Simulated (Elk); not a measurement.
Te and the effect of the functional

```
Te
1.0
     4.45400    0.00000    0.00000
    -2.22700    3.85728    0.00000
     0.00000    0.00000    5.92400
Te
3
Direct
  0.73100 0.73100 0.00000
  0.00000 0.26900 0.66667
  0.26900 0.00000 0.33333
```

Kept alike: task band structure; k mesh 7 × 7 × 5; occupations fermi-dirac, width 0.05 eV; no spin polarisation. Program: Elk, all-electron APW+lo. The mesh is that of the run's cell of 3 atoms. No spin-orbit coupling.

```csv
functional,band gap (eV)
LDA,0.105
PBE,0.158
PBEsol,0.122
TB-mBJ,0.381
```

Spin-orbit coupling, left out here, moves the band edges of heavy atoms and can close or invert small gaps. Gaps are the smaller of the mesh's and the band path's.

Question: What does the functional change here?

Answer: The band gap runs from 0.105 (LDA) to 0.381 eV (TB-mBJ). From PBE: LDA -0.053; PBEsol -0.036; TB-mBJ +0.223.

Wall times with 3 atoms in the input: PBEsol band structure, 1.7 min; PBE band structure, 1.7 min; LDA band structure, 1.7 min; TB-mBJ band structure, 12 min. They ran on 4 threads of Arm Neoverse N1. This isn't a like-for-like benchmark. The hosts were shared with other jobs.
